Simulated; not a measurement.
MgCu₄Sn (F-43m): electronic heat capacity and spin susceptibility from the density of states

All numbers below come from DFT PBE, scalar-relativistic, plane waves, PAW.

Cutoff 420 eV; k points 10×10×10 on the computed 6-atom cell (Γ-centred); Gaussian smearing, width 0.10 eV; no spin polarisation.

Relaxed cell: F-43m, a = 7.084 Å, b = 7.084 Å, c = 7.084 Å, α = 90.00°, β = 90.00°, γ = 90.00°, 6 atoms in the primitive cell. Whether it is the stable form of this composition wasn't checked.

The density of states at the Fermi level is 0.869 states/eV in the cell of 6 atoms (1 formula unit; both spins, tetrahedra on a 15×15×15 mesh).

Question: What Sommerfeld coefficient and Pauli susceptibility does this give?

Answer: Per formula unit N(E_F) = 0.869 states/eV. γ = (π²/3) k_B² N(E_F) N_A = 2.357 mJ/(mol K²) per state/eV, so γ = 2.0 mJ/(mol K²), a mole of formula units. χ_P = μ_B² N(E_F) N_A = 3.23×10⁻⁵ emu/mol per state/eV gives 2.8×10⁻⁵ emu/mol. This is the bare band result: a measured γ of the same phase is as a rule larger by a factor 1 + λ from phonons and spin fluctuations, the spin part of χ is larger by the Stoner factor, and a measured χ also holds orbital and core terms. N(E_F) at one energy is sensitive to the mesh where the density of states has sharp peaks.

Cost: 1 run of about 2.3 core-minutes, on Arm Neoverse V2 (shared hosts).